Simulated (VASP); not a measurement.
The system is AlAg.

```
Al Ag
1.0
    -2.92639    0.00000    0.00000
     0.00000    0.00000   -4.42760
     0.00000   -5.06865    0.00000
Al Ag
2 2
Direct
  0.50604 0.50535 0.50392
  0.99396 0.49465 0.99608
  0.99891 0.99583 0.32415
  0.50109 0.00417 0.84251
```

The cell comes from a database or a generator and needn't be the stable form of this composition.

The cell isn't the ideal one: a zone-boundary wave of random shape, sigma 0.02 Å.

```yaml
Program: VASP 6.6.1
Task: relaxation of cell and atoms
Functional: PBEsol
Potentials_or_basis: VASP PAW PBE potentials, release 64 (Al, Ag)
Cutoff: 600 eV
k_mesh: 9 × 6 × 5
Occupations: methfessel-paxton, width 0.1 eV
Spin: no spin polarisation
```

At the start: pressure -1.4 GPa; volume 16.42 Å³/atom.

**Question.** How do energy, volume and symmetry change on relaxing?

**Answer.** Over 12 steps the energy falls by 11.6 meV/atom and the volume is 16.20 Å³/atom (-1.3 %); space group P-6m2 (No. 187, to 0.05 Å).

The path:
| step | energy change (eV) | largest force (eV/Å) | pressure (GPa) | volume (Å³) |
| --- | --- | --- | --- | --- |
| 1 | 0.0000 | 0.4166 | -1.39 | 65.67 |
| 2 | -0.0322 | 0.2492 | 0.85 | 64.32 |
| 3 | -0.0339 | 0.2046 | 1.48 | 63.97 |
| 4 | -0.0444 | 0.0810 | -0.17 | 64.91 |
| 5 | -0.0444 | 0.0786 | -0.21 | 64.95 |
| 6 | -0.0456 | 0.0463 | -0.01 | 64.83 |
| 7 | -0.0461 | 0.0204 | 0.15 | 64.72 |
| 8 | -0.0461 | 0.0150 | -0.14 | 64.87 |
| 9 | -0.0462 | 0.0155 | -0.06 | 64.83 |
| 10 | -0.0462 | 0.0126 | 0.00 | 64.80 |
| 11 | -0.0462 | 0.0113 | 0.03 | 64.78 |
| 12 | -0.0463 | 0.0083 | -0.02 | 64.80 |

Final structure:
```cif
data_structure
_symmetry_space_group_name_H-M 'P 1'
_symmetry_Int_Tables_number 1
_cell_length_a 2.9366
_cell_length_b 4.3247
_cell_length_c 5.1024
_cell_angle_alpha 90.001
_cell_angle_beta 90.001
_cell_angle_gamma 90.005
_cell_volume 64.80
loop_
_atom_site_label
_atom_site_type_symbol
_atom_site_fract_x
_atom_site_fract_y
_atom_site_fract_z
_atom_site_occupancy
Al1 Al 0.50118 0.49984 0.50006 1
Al2 Al 0.99885 0.50017 0.00025 1
Ag1 Ag 0.00082 0.99988 0.33314 1
Ag2 Ag 0.49916 0.00011 0.83322 1
```

Caveat: the PAW data sets were made with another functional, which shifts forces and pressure a little.

Cost: the PBEsol cell relaxation behind this (4 atoms in its input) took 14 min (wall time) on one MPI rank of Intel Xeon Platinum 8488C (Sapphire Rapids). The command was `mpirun -np 1 vasp_std > vasp.out`. The host was shared, so the time is rough.
